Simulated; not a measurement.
# Cr3GaN: relaxation of cell and atoms with LDA

The system is Cr3GaN.

```
CELL_PARAMETERS angstrom
3.82920 0.00000 0.00000
0.00000 3.82920 0.00000
0.00000 0.00000 3.82920
ATOMIC_POSITIONS crystal
Ga 0.00000 0.00000 0.00000
Cr 0.50000 0.50000 0.00000
Cr 0.00000 0.50000 0.50000
Cr 0.50000 0.00000 0.50000
N 0.50000 0.50000 0.50000
```

The cell comes from a database or a generator and needn't be the stable form of this composition.

```
Program             : unnamed code
Task                : relaxation of cell and atoms
Functional          : LDA
Potentials or basis : built-in PAW
Cutoff              : 420 eV (not typed: the program's choice for these potentials)
k mesh              : 7 × 7 × 7
Occupations         : fermi-dirac, width 0.05 eV
Spin                : collinear spin, ferromagnetic start
Starting moments    : [0.0, 3.0, 3.0, 3.0, 0.0] μB
```

```yaml
Relaxed_volume: 10.50 Å³/atom
Relaxed_cell: a = 3.744 Å, b = 3.744 Å, c = 3.744 Å, α = 90.00°, β = 90.00°, γ = 90.00°
Space_group_after_relaxing_to_0.05_Å: Pm-3m (No. 221)
Energy_gained_by_relaxing: 39.2 meV/atom
Ionic_steps: 7
Pressure_after_relaxing: 0.0 GPa
Band_gap_on_the_k_mesh: none (metal or under the smearing width)
Net_moment: 0.00 μB per cell
Absolute_moment: 0.00 μB per cell
```

Step by step:
| step | energy change (eV) | largest force (eV/Å) | volume (Å³) |
| --- | --- | --- | --- |
| 1 | 0.0000 | 0.0000 | 56.15 |
| 2 | -0.1859 | 0.0000 | 53.44 |
| 3 | -0.2016 | 0.0000 | 52.41 |
| 4 | -0.2015 | 0.0000 | 52.52 |
| 5 | -0.1960 | 0.0000 | 52.52 |
| 6 | -0.1960 | 0.0000 | 52.49 |
| 7 | -0.1960 | 0.0000 | 52.49 |

Final structure:
```yaml
crystal:
  lattice:
    - [3.74414, 0.00000, 0.00000]
    - [0.00000, 3.74414, 0.00000]
    - [0.00000, 0.00000, 3.74414]
  atoms:
    - { symbol: Ga, position: [0.00000, 0.00000, 0.00000] }
    - { symbol: Cr, position: [0.50000, 0.50000, 0.00000] }
    - { symbol: Cr, position: [0.00000, 0.50000, 0.50000] }
    - { symbol: Cr, position: [0.50000, 0.00000, 0.50000] }
    - { symbol: N, position: [0.50000, 0.50000, 0.50000] }
```

Levels at points of the mesh, in eV from the Fermi level:
Spin up:
| k point | band 26 | band 27 | band 28 | band 29 | band 30 | band 31 | band 32 | band 33 | band 34 | band 35 |
| --- | --- | --- | --- | --- | --- | --- | --- | --- | --- | --- |
| (0.00, 0.00, 0.00) | -2.80 | -2.80 | 0.12 | 0.12 | 0.12 | 0.54 | 0.54 | 1.85 | 2.02 | 2.02 |
Spin down:
```csv
k point,band 26,band 27,band 28,band 29,band 30,band 31,band 32,band 33,band 34,band 35
"(0.00, 0.00, 0.00)",-2.80,-2.80,0.12,0.12,0.12,0.54,0.54,1.85,2.02,2.02
```

Run time: 53 s on 2 threads of Arm Neoverse N1, on a shared host, peak memory 0.4 GiB.

Caveat: the starting moments collapsed, and a magnetic state may lie lower; the plane-wave basis is chosen anew once the cell has moved, so the energies of steps on either side of that aren't comparable; the pressure holds a Pulay correction of +0.4 GPa for the finite cutoff; the PAW data sets come from PBE, with cores solved anew for the run's functional, which leaves a small shift of forces and pressure; the starting moments weren't kept. With open d or f shells a metallic result of LDA can be an artefact of self-interaction; +U or a hybrid may open a gap.
